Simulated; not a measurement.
Molecular dynamics on a 2×2×1 supercell (16 atoms) of PdTe (P6_3/mmc), relaxed with r2SCAN. Forces come from PBEsol: a Nosé-Hoover thermostat at fixed volume, 100 K, steps of 1 fs. Computed, non-magnetic; the trajectory is short and the cell small, so nothing here is a converged average.

```yaml
crystal:
  lattice:
    - [8.3618740691, 0.0, 0.0]
    - [-4.1809370345, 7.2415953671, 0.0]
    - [0.0, 0.0, 5.7358145668]
  atoms:
    - { symbol: Te, position: [0.1666666667, 0.3333333333, 0.25] }
    - { symbol: Te, position: [0.3333333333, 0.1666666667, 0.75] }
    - { symbol: Pd, position: [0.0, 0.0, 0.0] }
    - { symbol: Pd, position: [0.0, 0.0, 0.5] }
    - { symbol: Te, position: [0.1666666667, 0.8333333333, 0.25] }
    - { symbol: Te, position: [0.3333333333, 0.6666666667, 0.75] }
    - { symbol: Pd, position: [0.0, 0.5, 0.0] }
    - { symbol: Pd, position: [0.0, 0.5, 0.5] }
    - { symbol: Te, position: [0.6666666667, 0.3333333333, 0.25] }
    - { symbol: Te, position: [0.8333333333, 0.1666666667, 0.75] }
    - { symbol: Pd, position: [0.5, 0.0, 0.0] }
    - { symbol: Pd, position: [0.5, 0.0, 0.5] }
    - { symbol: Te, position: [0.6666666667, 0.8333333333, 0.25] }
    - { symbol: Te, position: [0.8333333333, 0.6666666667, 0.75] }
    - { symbol: Pd, position: [0.5, 0.5, 0.0] }
    - { symbol: Pd, position: [0.5, 0.5, 0.5] }
kpoints:
  mp_grid: { grid: [3, 3, 2] }
hamiltonian:
  xc: pbesol
scf:
  occupations: { method: fermi_dirac, width: 0.02 }
md:
  ensemble: nvt_nose_hoover
  temperature: 100
  timestep: 1.0
  n_steps: 40
  initial_velocities: maxwell_boltzmann
  seed: 5830
```

Command: `dft run input.yaml --threads 4 --pin off --max-ram 3686MiB --backend cpu --events-out ev --progress --plain --runs-dir out`. It ended after 7.6 min on 4 threads of Arm Neoverse V1, on a shared host; peak host memory 1.7 GiB.

| step | t (fs) | T (K) | free energy F from step 0 (meV/atom) | kinetic energy (meV/atom) | largest force (eV/Å) |
| --- | --- | --- | --- | --- | --- |
| 0 | 0 | 100 | 0.0 | 12.1 | 0.00 |
| 1 | 1 | 100 | 0.0 | 12.1 | 0.02 |
| 2 | 2 | 100 | 0.0 | 12.1 | 0.03 |
| 3 | 3 | 100 | 0.0 | 12.1 | 0.05 |
| 4 | 4 | 99 | 0.1 | 12.0 | 0.06 |
| 5 | 5 | 99 | 0.1 | 12.0 | 0.08 |
| 6 | 6 | 99 | 0.2 | 11.9 | 0.09 |
| 7 | 7 | 98 | 0.2 | 11.9 | 0.11 |
| 8 | 8 | 97 | 0.3 | 11.8 | 0.12 |
| 9 | 9 | 97 | 0.4 | 11.7 | 0.14 |
| 10 | 10 | 96 | 0.5 | 11.6 | 0.16 |
| 11 | 11 | 95 | 0.6 | 11.6 | 0.17 |
| 12 | 12 | 94 | 0.7 | 11.4 | 0.19 |
| 13 | 13 | 94 | 0.8 | 11.3 | 0.20 |
| 14 | 14 | 93 | 0.9 | 11.2 | 0.22 |
| 15 | 15 | 91 | 1.0 | 11.1 | 0.23 |
| 16 | 16 | 90 | 1.2 | 10.9 | 0.25 |
| 17 | 17 | 89 | 1.3 | 10.8 | 0.26 |
| 18 | 18 | 88 | 1.5 | 10.6 | 0.28 |
| 19 | 19 | 87 | 1.6 | 10.5 | 0.29 |
| 20 | 20 | 85 | 1.8 | 10.3 | 0.31 |
| 21 | 21 | 84 | 2.0 | 10.2 | 0.32 |
| 22 | 22 | 82 | 2.2 | 10.0 | 0.33 |
| 23 | 23 | 81 | 2.3 | 9.8 | 0.35 |
| 24 | 24 | 79 | 2.5 | 9.6 | 0.36 |
| 25 | 25 | 78 | 2.7 | 9.4 | 0.38 |
| 26 | 26 | 76 | 2.9 | 9.2 | 0.39 |
| 27 | 27 | 75 | 3.1 | 9.0 | 0.40 |
| 28 | 28 | 73 | 3.3 | 8.8 | 0.42 |
| 29 | 29 | 71 | 3.5 | 8.6 | 0.43 |
| 30 | 30 | 70 | 3.7 | 8.4 | 0.44 |
| 31 | 31 | 68 | 3.9 | 8.2 | 0.46 |
| 32 | 32 | 66 | 4.2 | 8.0 | 0.47 |
| 33 | 33 | 64 | 4.4 | 7.8 | 0.48 |
| 34 | 34 | 63 | 4.6 | 7.6 | 0.49 |
| 35 | 35 | 61 | 4.8 | 7.4 | 0.51 |
| 36 | 36 | 59 | 5.0 | 7.2 | 0.52 |

The temperature goes from 100 K to 59 K in 36 fs. The thermostat hasn't had time to restore it. The atoms start on their lattice sites with kinetic energy alone, so much of it first passes into potential energy. By the last step the atoms have moved 0.05 Å in the root mean square, the drift of the whole cell taken out, 0.07 Å at most. The job's limit cut the run after 36 of 40 steps.

Positions (Å) and forces (eV/Å) at step 36:
```
Te  -0.015   2.451   1.415     0.177  -0.101   0.071
Te   2.056   1.159   4.312     0.137   0.192   0.025
Pd  -0.019   0.004   0.062     0.108  -0.083  -0.235
Pd  -0.044  -0.008   2.887     0.196  -0.057   0.042
Te  -2.103   6.038   1.471     0.003   0.017  -0.110
Te  -0.004   4.832   4.293     0.140   0.106  -0.023
Pd  -2.051   3.624  -0.049    -0.137   0.008   0.190
Pd  -2.079   3.640   2.846    -0.037  -0.116  -0.026
Te   4.162   2.465   1.436     0.198  -0.309  -0.038
Te   6.333   1.176   4.306    -0.491   0.165  -0.024
Pd   4.158   0.015   0.040     0.093  -0.006  -0.213
Pd   4.175   0.000   2.870     0.051   0.085   0.131
Te   2.103   6.018   1.403    -0.213   0.049   0.128
Te   4.188   4.792   4.298     0.078   0.192   0.016
Pd   2.103   3.638  -0.044    -0.108  -0.101   0.198
Pd   2.123   3.612   2.870    -0.197  -0.041  -0.133
```
